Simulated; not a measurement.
A plane-wave DFT run (scalar-relativistic PAW potentials unless the input names others): input and command.

```yaml
crystal:
  lattice:
    - [5.4422224855, 0.0, 0.0]
    - [-2.7211112428, 4.7131029255, 0.0]
    - [0.0, 0.0, 13.6058323726]
  atoms:
    - { symbol: Ca, position: [0.0, 0.0, 0.0252225976] }
    - { symbol: Ca, position: [0.6666666667, 0.3333333333, 0.1784868293] }
    - { symbol: Ca, position: [0.3333333333, 0.6666666667, 0.3261642979] }
    - { symbol: Cd, position: [0.3333333333, 0.6666666667, 0.072807557] }
    - { symbol: Cd, position: [0.0, 1.0, 0.2603748174] }
    - { symbol: Cd, position: [0.6666666667, 0.3333333333, 0.4340466937] }
    - { symbol: Cd, position: [1.0, 0.0, 0.482619973] }
    - { symbol: Cd, position: [0.6666666667, 0.3333333333, 0.6562918492] }
    - { symbol: Cd, position: [0.3333333333, 0.6666666667, 0.8438591096] }
    - { symbol: Ca, position: [0.3333333333, 0.6666666667, 0.5905023688] }
    - { symbol: Ca, position: [1.0, 1.0, 0.7381798374] }
    - { symbol: Ca, position: [0.6666666667, 0.3333333333, 0.891444069] }
basis:
  ecutwfc: 420
  ecutrho_ratio: 1
kpoints:
  mp_grid: { grid: [6, 6, 3] }
hamiltonian:
  xc: pbe
scf:
  occupations: { method: gaussian, width: 0.1 }
  max_iter: 60
output:
  forces: true
  eigenvalues: true
  stress: true
```

```bash
dft run input.yaml --threads 2 --pin off --max-ram 5120MiB --backend cpu --events-out ev --progress --plain --runs-dir out
```

Abridged log:
```
Basis set: ecut = 420 eV, 6783 PW (Γ), exchange–correlation on 60×60×144 points (8 copies of the dense FFT grid, shifted against one another)
Bands: 108, of which v1, the nominal top of the filled ones, is band 90 counted from 1 (89 counted from 0)
Symmetry: 12 space group operations
k-points: 17 of 108
SCF iter   1: F=—  HF=-60431.786575 eV  |F-HF|=—  |Δ(HF+E_count)|=         —  Δρ=2.58e-3  dr2=5.20e-2  ethr=1.77e-3  ⟨swp⟩=10.6  Hψ=8333  notcnv=0
SCF iter   2: F=—  HF=-60431.803285 eV  |F-HF|=—  |Δ(HF+E_count)|=   1.67e-2  Δρ=1.62e-3  dr2=1.92e-2  ethr=2.89e-5  ⟨swp⟩=2.2  Hψ=2967  notcnv=0
SCF iter   3: F=—  HF=-60431.810194 eV  |F-HF|=—  |Δ(HF+E_count)|=   6.91e-3  Δρ=3.83e-4  dr2=1.81e-3  ethr=1.07e-5  ⟨swp⟩=2.0  Hψ=3191  notcnv=0
SCF iter   4: F=—  HF=-60431.809894 eV  |F-HF|=—  |Δ(HF+E_count)|=   2.99e-4  Δρ=2.29e-4  dr2=2.38e-4  ethr=1.01e-6  ⟨swp⟩=2.0  Hψ=2783  notcnv=0
SCF iter   5: F=—  HF=-60431.809873 eV  |F-HF|=—  |Δ(HF+E_count)|=   2.13e-5  Δρ=7.03e-5  dr2=3.31e-5  ethr=1.32e-7  ⟨swp⟩=2.0  Hψ=3096  notcnv=0
SCF iter   6: F=—  HF=-60431.810525 eV  |F-HF|=—  |Δ(HF+E_count)|=   6.52e-4  Δρ=3.21e-5  dr2=6.25e-6  ethr=1.84e-8  ⟨swp⟩=2.1  Hψ=3206  notcnv=0
SCF iter   7: F=—  HF=-60431.810527 eV  |F-HF|=—  |Δ(HF+E_count)|=   2.20e-6  Δρ=1.56e-5  dr2=2.51e-6  ethr=3.47e-9  ⟨swp⟩=2.2  Hψ=2750  notcnv=0
SCF iter   8: F=—  HF=-60431.810528 eV  |F-HF|=—  |Δ(HF+E_count)|=   5.30e-7  Δρ=6.74e-6  dr2=5.51e-7  ethr=1.40e-9  ⟨swp⟩=2.0  Hψ=2777  notcnv=0
SCF iter   9: F=-60431.810528 eV  HF=-60431.810528 eV  |F-HF|=5.42e-8  |Δ(HF+E_count)|=   5.63e-9  Δρ=2.30e-6  dr2=7.50e-8  ethr=5.56e-11  ⟨swp⟩=8.4  Hψ=8711  notcnv=0
SCF 1 converged in 9 iterations: F = -60431.810528 eV  dr2 = 7.50e-8
SCF converged after 9 iterations
Free energy (F): -60431.810528 eV
Harris-Foulkes:  -60431.810528 eV  (|F-HF|=5.42e-8)
Internal energy: -60431.760026 eV  (E = F + TS)
E sigma→0 (E₀):  -60431.785277 eV
Entropy (-TS):   -0.050502 eV (-4.208 meV/atom)
Fermi energy:    9.032685 eV
--- Forces (eV/Å), atoms counted from 1 ---
  atom   1  Ca     0.00000000     0.00000000     0.00018208
  atom   2  Ca     0.00000000     0.00000000    -0.07097853
  atom   3  Ca     0.00000000     0.00000000    -0.10217038
  atom   4  Cd     0.00000000     0.00000000     0.01751310
  atom   5  Cd     0.00000000     0.00000000    -0.01525965
  atom   6  Cd     0.00000000     0.00000000     0.03700544
  atom   7  Cd     0.00000000     0.00000000    -0.03700544
  atom   8  Cd     0.00000000     0.00000000     0.01525965
  atom   9  Cd     0.00000000     0.00000000    -0.01751310
  atom  10  Ca     0.00000000     0.00000000     0.10217038
  atom  11  Ca     0.00000000     0.00000000     0.07097853
  atom  12  Ca     0.00000000     0.00000000    -0.00018208
--- Stress (GPa, compression-positive) ---
        0.617007       0.000000       0.000000
        0.000000       0.617007       0.000000
        0.000000       0.000000       0.668214
  P = ⅓ Tr σ = 0.6341 GPa (6.341 kbar)
```

Problem. What should be changed?

Solution. The fault is a density cutoff too low for products of the waves, which reach up to 4 times the waves' cutoff (basis.ecutrho_ratio: not typed → 1, the first being the value of the sound run). Setting it back cures it. The log, from which this was withheld above, says: «Warning: basis.ecutrho_ratio = 1 (ecutrho = 420 eV) is below the records' recommended 1680 eV» «settings of this run that can trade accuracy for cost: basis.ecutrho_ratio < 4. Do not mix this run's numbers with those of runs without the same settings; the input reference describes each key» The run converged all the same, with an energy at zero smearing 54.17 meV/atom below the reference's, pressure 0.63 GPa, largest force 0.102 eV/Å, no gap on the mesh, so convergence alone doesn't show that an input is right. A reference run on usual settings, whose relaxation ended at this geometry, converged, and the end of its own relaxation has pressure -0.05 GPa, largest force 0.007 eV/Å, no gap on the mesh.

The run took 42 s on 2 threads of Arm Neoverse V1, on a shared host, peak memory 1 GiB.